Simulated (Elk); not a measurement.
**ZnSe (Stilleite): equation of state with LDA**

ZnSe (Stilleite):

```
Se Zn
1.0
     0.00000    2.83380    2.83380
     2.83380    0.00000    2.83380
     2.83380    2.83380    0.00000
Se Zn
1 1
Direct
  0.75000 0.75000 0.75000
  0.00000 0.00000 0.00000
```

* Program: Elk 11.2.3 (patched build)
* Task: equation of state
* Functional: LDA
* Potentials or basis: APW+lo converged
* rgkmax: 10
* k mesh: 8 × 8 × 8
* Occupations: fermi-dirac, width 0.05 eV
* Spin: no spin polarisation

```
Equilibrium volume                      : 21.58 Å³/atom
Bulk modulus                            : 72 GPa
Pressure derivative of the bulk modulus : 4.6 (rough: it moves with the points fitted)
```

Energy against volume, from the lowest point:
```
volume (Å³/atom)  energy (meV/atom)
          21.391               0.00
          21.846               0.39
          22.301               4.72
          22.757              12.66
          23.212              23.79
          23.667              37.72
          24.122              54.13
```

All runs of the series together: 9.4 min on 4 threads of Arm Neoverse V2, with other jobs on the host.

LDA usually gives volumes a few per cent too small. Zero-point motion and thermal expansion aren't in these numbers.
